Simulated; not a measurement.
Sc2Si2O7 (C2/m) by several functionals

All numbers come from an electronic-structure code. No spin polarisation and no zero-point or thermal motion.

Structure: Sc2Si2O7 (C2/m) from a database structure, at its r2SCAN minimum. It is monoclinic, C2/m (No. 12); conventional cell a = 6.514 Å, b = 8.499 Å, c = 4.688 Å, β = 102.8°, 11.50 Å³ an atom. Around Sc lie 6 O at 2.09–2.19 Å; around Si lie 4 O at 1.61–1.63 Å; around O lie 1 Si at 1.63 Å and 2 Sc at 2.09–2.19 Å; around O lie 2 Si at 1.61 Å; around O lie 1 Si at 1.63 Å and 2 Sc at 2.10 Å.

Gaps on the r2SCAN cell, each the least over its mesh and the special points:
```tsv
level	k mesh	gap (eV)	kind	edges	least direct gap (eV)
PBE	6×6×6	4.41	indirect	Γ → Y	4.59
r2SCAN	6×6×6	4.95	indirect	Γ → Y	5.13
HSE06	4×4×4	6.39	indirect	Γ → Y	6.58
PBE0	4×4×4	7.16	indirect	Γ → Y	7.36
```
PBE: smearing of 0.02 eV; the others have fixed occupations.
Wave cutoffs: 420 eV, 500 eV (r2SCAN).

The HSE06 gap is indirect, 6.39 eV (Γ to Y), below the direct gap of 6.58 eV at Y.

r2SCAN covers 27 % of the step from PBE to HSE06. Among these functionals the gap stays indirect.

r2SCAN (ground state on 4×4×6): ε∞: a tensor with principal values 3.18, 3.37, 3.46. Born charges, averaged over directions: Sc +3.71, Si +3.64, O -2.17 to -1.99 e. The program notes that the ground state's band table doesn't vouch for all the bands that the response reads.

On the PBEsol cell (a = 6.479 Å, b = 8.488 Å, c = 4.696 Å, β = 102.7°), with PBEsol: The zone-centre optical frequencies run from 136 to 1128 cm⁻¹, none imaginary (the rest of the zone wasn't tested). With the long-range field the highest mode reaches 1188 cm⁻¹. The clamped-ion dielectric constant comes out as a tensor with principal values 3.42, 3.63, 3.74. With the ions relaxed, ε⁰ is a tensor with principal values 9.2, 10.0, 12.2. Born charges, averaged over directions: Sc +3.72, Si +3.68, O -2.19 to -2.00 e. The program notes that the ground state's band table doesn't vouch for all the bands that the response reads.

The meshes of the hybrids are coarse, so their gaps aren't converged to the digits shown.

Time and hardware: 9 timed runs behind this needed 7.9 to 50 s of wall time each (median 36 s), on one NVIDIA H100 GPU, with 2 threads of AMD EPYC 7R13 (Zen 3). Among them: r2SCAN single point (11 atoms), 7.9 s; PBE band structure (11 atoms), 11 s; PBEsol relaxation (11 atoms), 26 s; PBEsol phonon run, 36 s; PBE0 single point (11 atoms), 48 s; HSE06 single point (11 atoms), 50 s. Each time covers all that its run computed. The hosts were shared, and the program was a development build.
